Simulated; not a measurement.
The calculation used an electronic-structure code, DFT PBE, scalar-relativistic, plane waves, PAW. Settings: cutoff 420 eV, Γ-centred meshes spaced at most about 0.3 Å⁻¹, and about 0.25 Å⁻¹ or finer for metals (2π included), Gaussian smearing. No spin polarisation.

All energies are static (0 K, no zero-point motion).

Two forms of WCl6 were relaxed alike.

A.

Space group I4/mmm (No. 139). a = 12.048 Å, b = 12.048 Å, c = 4.615 Å, α = 90.00°, β = 90.00°, γ = 90.00°
| atom | site | symmetry | x | y | z |
| --- | --- | --- | --- | --- | --- |
| W | 2a | 4/mmm | 0.0000 | 0.0000 | 0.0000 |
| Cl | 8i | m2m. | 0.6866 | 0.5000 | 0.5000 |
| Cl | 4c | mmm. | 0.0000 | 0.5000 | 0.0000 |

B.

Space group P6/mmm (No. 191). a = 8.981 Å, b = 8.981 Å, c = 3.327 Å, α = 90.00°, β = 90.00°, γ = 120.00°
| atom | site | symmetry | x | y | z |
| --- | --- | --- | --- | --- | --- |
| W | 1a | 6/mmm | 0.0000 | 0.0000 | 0.0000 |
| Cl | 6j | m2m | 0.7196 | 0.7196 | 0.0000 |

Problem. Which is lower in energy, and by how much?

Solution. A is lower, by 0.50 eV/atom. A has space group I4/mmm (No. 139), 47.9 Å³/atom and a gap of 0.19 eV on its mesh; B has space group P6/mmm (No. 191), 33.2 Å³/atom and no gap. Counting Cl atoms around W (those within 1.25 times the shortest such distance or 1.15 times the sum of covalent radii), A has W 4 and B has W 6. A holds Cl–Cl chains (shortest 2.31 Å); in B the shortest Cl–Cl distance is 2.52 Å, near bonding range too. In A, W is surrounded by 4 Cl at 2.25 Å; Cl on a site of symmetry m2m is surrounded by 1 W at 2.25 Å; Cl on a site of symmetry mmm is surrounded by 2 Cl at 2.31 Å. In B, W is surrounded by 6 Cl at 2.52 Å; around Cl lie 2 Cl at 2.52 Å and 1 W at 2.52 Å. Both come from invented guesses. The lowest form computed isn't among them: it has space group R-3 (No. 148), 35.4 Å³/atom, is reached from a cell as deposited in COD and lies 0.57 eV/atom below the best shown.

Weakly bound directions are ill-defined at this level, which has no dispersion term (I4/mmm, P6/mmm), and this can change margins and order among such cells. These runs have no spin–orbit coupling, which can matter for W. Kohn–Sham gaps at this level usually fall short of measured ones. The zero gap of P6/mmm may come from the functional, which often closes small gaps. Cells relaxed within their symmetry can be saddle points. Some types were kept out of the candidates beforehand, so the set may lack a known form.

The 0.50 eV/atom preference for A is best read as a ranking of two unfavourable bonding arrangements. In B, six chlorines lie in a planar hexagon around W. This crowds their filled p shells together at 2.52 Å and probably keeps the W–Cl contacts well beyond a normal bond length. A relieves the crowding by keeping only four chlorines on W, in a square plane at an ordinary bonding distance of 2.25 Å. The remaining chlorine forms evenly spaced chains whose 2.31 Å links are much longer than the bond in Cl₂. Such a chain would be expected to pair into molecules, but the imposed symmetry forbids it.

Neither form resembles known WCl6, which consists of discrete octahedral molecules, an arrangement that gives hexavalent tungsten six strong bonds while keeping the ligands apart. The R-3 form, 0.57 eV/atom below A, is probably this molecular crystal. Although A looks like WCl4 units with separated chlorine, its energy says nothing about how readily WCl6 loses chlorine.
